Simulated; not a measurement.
## Electrons against holes in LiC (computed with an electronic-structure code)

Space group Immm (No. 71), 4 atoms in the cell of the first input below: a = 4.066 Å, b = 4.066 Å, c = 4.066 Å, α = 126.52°, β = 106.81°, γ = 96.64°.

The structure is a measured one, not always of the ambient phase, with its volume kept and shape and atoms relaxed (pressure -0.7 GPa with this functional, without spin–orbit coupling). Functional: PBE.

Spin–orbit coupling is left out. Kohn–Sham gap between the band edges found on a fine mesh: 3.35 eV.

Levels at points 0.012 Å⁻¹ about the band edges give the masses:

```yaml
crystal:
  lattice:
    - [-1.8291869128, 2.423666353, 2.703436532]
    - [1.8291869128, -2.423666353, 2.703436532]
    - [1.8291869128, 2.423666353, -2.703436532]
  atoms:
    - { symbol: Li, position: [0.7379213584, 0.2379213584, 0.5] }
    - { symbol: Li, position: [0.2620786416, 0.7620786416, 0.5] }
    - { symbol: C, position: [0.1298131249, 0.0, 0.1298131249] }
    - { symbol: C, position: [0.8701868751, 0.0, 0.8701868751] }
basis:
  ecutwfc: 420
  ecutrho_ratio: 4
kpoints:
  mp_grid: { grid: [12, 12, 12] }
hamiltonian:
  xc: pbe
scf:
  occupations: { method: gaussian, width: 0.05 }
output:
  forces: true
  stress: true
  eigenvalues: true
  eigenstates:
    kpoints:
      - [0.25, 0.25, 0.25]
      - [0.24650651, 0.25349349, 0.25349349]
      - [0.25349349, 0.24650651, 0.24650651]
      - [0.254628862, 0.245371138, 0.254628862]
      - [0.245371138, 0.254628862, 0.245371138]
      - [0.255163183, 0.255163183, 0.244836817]
      - [0.244836817, 0.244836817, 0.255163183]
      - [0.250802829, 0.249197171, 0.25574337]
      - [0.249197171, 0.250802829, 0.24425663]
      - [0.251180652, 0.256121192, 0.248819348]
      - [0.248819348, 0.243878808, 0.251180652]
      - [0.256924022, 0.250377822, 0.249622178]
      - [0.243075978, 0.249622178, 0.250377822]
      - [0.253636473, 0.252325458, 0.251708476]
      - [0.246363527, 0.247674542, 0.248291524]
      - [0.0, 0.0, 0.0]
      - [-0.00349349, 0.00349349, 0.00349349]
      - [0.00349349, -0.00349349, -0.00349349]
      - [0.004628862, -0.004628862, 0.004628862]
      - [-0.004628862, 0.004628862, -0.004628862]
      - [0.005163183, 0.005163183, -0.005163183]
      - [-0.005163183, -0.005163183, 0.005163183]
      - [0.000802829, -0.000802829, 0.00574337]
      - [-0.000802829, 0.000802829, -0.00574337]
      - [0.001180652, 0.006121192, -0.001180652]
      - [-0.001180652, -0.006121192, 0.001180652]
      - [0.006924022, 0.000377822, -0.000377822]
      - [-0.006924022, -0.000377822, 0.000377822]
      - [0.003636473, 0.002325458, 0.001708476]
      - [-0.003636473, -0.002325458, -0.001708476]
    de_dk: true
    e_range: [-2.273691710458, 2.27317418285]
```

```bash
dft run input.yaml --threads 4 --pin off --max-ram 9216MiB --backend cpu --events-out ev --progress --plain --runs-dir out
```

Time: 1.1 s on 4 threads of AMD EPYC 9R45 96-Core Processor (Zen 5) (shared host), peak memory 0.5 GiB.

Edges at k = (0.250, 0.250, 0.250) and (0.000, 0.000, 0.000); masses in electron masses along fixed Cartesian directions (which need not be the axes of a valley), negative for hole-like bands, for at most the three nearest levels of the same spin at these k-points, within 0.3 eV:

```tsv
edge	band	from the edge (meV)	degeneracy	x	y	z	111
conduction	1	0	1	1.322	0.461	0.511	0.616
```

These curvatures agree with the slopes at the same points. They hold at the edge alone, and further out the bands need not be parabolic.

Masses are left out for the valence bands: curvatures from levels and from slopes, or those of degenerate partners, don't bear each other out.

The states of the whole zone with their velocity products:

```yaml
crystal:
  lattice:
    - [-1.8291869128, 2.423666353, 2.703436532]
    - [1.8291869128, -2.423666353, 2.703436532]
    - [1.8291869128, 2.423666353, -2.703436532]
  atoms:
    - { symbol: Li, position: [0.7379213584, 0.2379213584, 0.5] }
    - { symbol: Li, position: [0.2620786416, 0.7620786416, 0.5] }
    - { symbol: C, position: [0.1298131249, 0.0, 0.1298131249] }
    - { symbol: C, position: [0.8701868751, 0.0, 0.8701868751] }
basis:
  ecutwfc: 420
  ecutrho_ratio: 4
kpoints:
  mp_grid: { grid: [12, 12, 12] }
hamiltonian:
  xc: pbe
scf:
  occupations: { method: gaussian, width: 0.05 }
output:
  forces: true
  stress: true
  eigenvalues: true
  states_by_energy: { minimum_broadening: 0.05 }
```

```bash
dft run input.yaml --threads 4 --pin off --max-ram 9216MiB --backend cpu --events-out ev --progress --plain --runs-dir out
```

Time: 3 min on 4 threads of AMD EPYC 9R45 96-Core Processor (Zen 5) (shared host), peak memory 0.98 GiB.

From that table, at a constant relaxation time τ with Fermi–Dirac weights and rigid bands:

| T (K) | doping (cm⁻³) | μ − E_F (eV) | σ_xx/τ (10²⁰/Ω m s) | S_xx (μV/K) | Lorenz (10⁻⁸ V²/K²) | ħω_p,xx (eV) |
| --- | --- | --- | --- | --- | --- | --- |
| 600 | n 1e19 | 1.593 | 0.00233 | -435 | 3.56 | 0.107 |
| 600 | p 1e19 | -1.429 | 0.000332 | 617 | 1.51 | 0.040 |
| 600 | n 1e20 | 1.735 | 0.0247 | -269 | 3.30 | 0.347 |
| 600 | p 1e20 | -1.549 | 0.0033 | 419 | 1.52 | 0.127 |
| 600 | n 1e21 | 1.940 | 0.303 | -141 | 2.32 | 1.218 |
| 600 | p 1e21 | -1.678 | 0.031 | 227 | 1.57 | 0.389 |
| 900 | n 1e19 | 1.478 | 0.00266 | -542 | 2.92 | 0.114 |
| 900 | p 1e19 | -1.250 | 0.000278 | 673 | 1.75 | 0.037 |
| 900 | n 1e20 | 1.668 | 0.0273 | -354 | 2.74 | 0.365 |
| 900 | p 1e20 | -1.429 | 0.00277 | 475 | 1.76 | 0.116 |
| 900 | n 1e21 | 1.907 | 0.301 | -188 | 2.19 | 1.213 |
| 900 | p 1e21 | -1.616 | 0.0267 | 281 | 1.83 | 0.362 |

Question: Which of the dopings listed at 600 K has the largest power factor S²σ/τ along x?

Answer: n 1e19: 0.44, p 1e19: 0.13, n 1e20: 1.8, p 1e20: 0.58, n 1e21: 6, p 1e21: 1.6 (10¹¹ W/m K² s), so n 1e21 cm⁻³, if τ is the same for all. Along z the largest is 4.2, for n 1e21 cm⁻³, as the crystal conducts unlike along its axes.

Question: What conductivity mass along x follows from the plasma energy at 1e19 electrons per cm³ and 600 K, and how does it compare with the band-edge mass?

Answer: (ħω_p)² = ħ² n e²/(ε0 m) gives m = 1.207, against 1.322 at the edge: the two agree within a tenth.

Caveats: a Lorenz number over 3 comes from carriers at unlike energies: both signs excited across the gap, or a second valley or band; crystals with gaps this wide can seldom be doped to such densities with both signs of carrier, so the rows show what the bands would give; melting, decomposition and changes of phase at these temperatures weren't checked; no scattering is computed, and the gap isn't corrected.
